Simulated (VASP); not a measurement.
Crystal: GaAs.

```
CELL_PARAMETERS angstrom
3.99359 0.00000 0.00000
-1.99680 3.45855 0.00000
0.00000 0.00000 6.58611
ATOMIC_POSITIONS crystal
Ga 0.33333 0.66667 0.99998
Ga 0.66667 0.33333 0.49998
As 0.33333 0.66667 0.37402
As 0.66667 0.33333 0.87402
```

Measurements of this composition are mostly on another form, of space group No. 216.

```yaml
Program: VASP 6.6.1
Task: relaxation of cell and atoms
Functional: PBE
Potentials_or_basis: VASP PAW PBE potentials, release 64 (Ga_d, As)
Cutoff: 600 eV
k_mesh: 12 × 12 × 6
Occupations: gaussian, width 0.02 eV
Spin: no spin polarisation
```

At the start: pressure 2.9 GPa; volume 22.74 Å³/atom.

Q: How do energy, volume and symmetry change on relaxing?

A: Over 7 steps the energy falls by 8.9 meV/atom and the volume is 23.75 Å³/atom (+4.5 %); space group P6_3mc (No. 186, to 0.05 Å).

The path:
| step | energy change (eV) | largest force (eV/Å) | pressure (GPa) | volume (Å³) |
| --- | --- | --- | --- | --- |
| 1 | 0.0000 | 0.0128 | 2.94 | 90.97 |
| 2 | -0.0312 | 0.0190 | -0.92 | 96.57 |
| 3 | -0.0357 | 0.0107 | 0.01 | 95.03 |
| 4 | -0.0357 | 0.0115 | -0.04 | 95.11 |
| 5 | -0.0357 | 0.0012 | -0.03 | 95.03 |
| 6 | -0.0357 | 0.0057 | 0.10 | 94.98 |
| 7 | -0.0357 | 0.0004 | 0.01 | 95.02 |

Final structure:
```
Ga As
1.0
     4.05220    0.00000    0.00000
    -2.02610    3.50931    0.00000
     0.00000    0.00000    6.68192
Ga As
2 2
Direct
  0.33333 0.66667 0.99996
  0.66667 0.33333 0.49996
  0.33333 0.66667 0.37404
  0.66667 0.33333 0.87404
```

Run time: the PBE cell relaxation behind this (4 atoms in its input) needed 5.3 min on one MPI rank of Intel Xeon 6975P-C (Granite Rapids). Launch command: `mpirun -np 1 vasp_std > vasp.out`. The host was shared with other jobs, which can slow a run.
